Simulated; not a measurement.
NbRu:

```
CELL_PARAMETERS angstrom
3.18400 0.00000 0.00000
0.00000 3.18400 0.00000
0.00000 0.00000 3.18400
ATOMIC_POSITIONS crystal
Ru 0.50000 0.50000 0.50000
Nb 0.00000 0.00000 0.00000
```

| Quantity | Value |
| --- | --- |
| Program | unnamed code |
| Task | relaxation of cell and atoms |
| Functional | PBE |
| Dispersion | D3(BJ) |
| Potentials or basis | built-in PAW |
| Cutoff | 420 eV (not typed: the program's choice for these potentials) |
| k mesh | 8 × 8 × 8 |
| Occupations | fermi-dirac, width 0.05 eV |
| Spin | no spin polarisation |

At the start: volume 16.14 Å³/atom.

Where does the relaxation end?

It ends after 4 steps and the volume is 15.52 Å³/atom (-3.8 %); space group Pm-3m (No. 221, to 0.05 Å).

The path:
```csv
step,energy change (eV),largest force (eV/Å),volume (Å³)
1,0.0000,0.0000,32.28
2,-0.0355,0.0000,31.20
3,-0.0362,0.0000,31.04
4,-0.0357,0.0000,31.04
```

Final structure:
```xyz
2
Lattice="3.1427 0.0000 0.0000 0.0000 3.1427 0.0000 0.0000 0.0000 3.1427" Properties=species:S:1:pos:R:3 pbc="T T T"
Ru    1.5713    1.5713    1.5713
Nb    0.0000    0.0000    0.0000
```

Caveat: the plane-wave basis is chosen anew once the cell has moved, so the energies of steps on either side of that aren't comparable; pairwise dispersion overbinds metals, which lowers pressure and volume.

The PBE+D3(BJ) cell relaxation behind this (2 atoms in its input) took 4.3 s of wall time on 2 threads of Arm Neoverse V1, with a peak memory of 0.31 GiB. Command: `dft run input.yaml --threads 2 --pin off --max-ram 5632MiB --backend cpu --events-out ev --progress --plain --runs-dir out`. The host was shared with other jobs. The program was a development build.
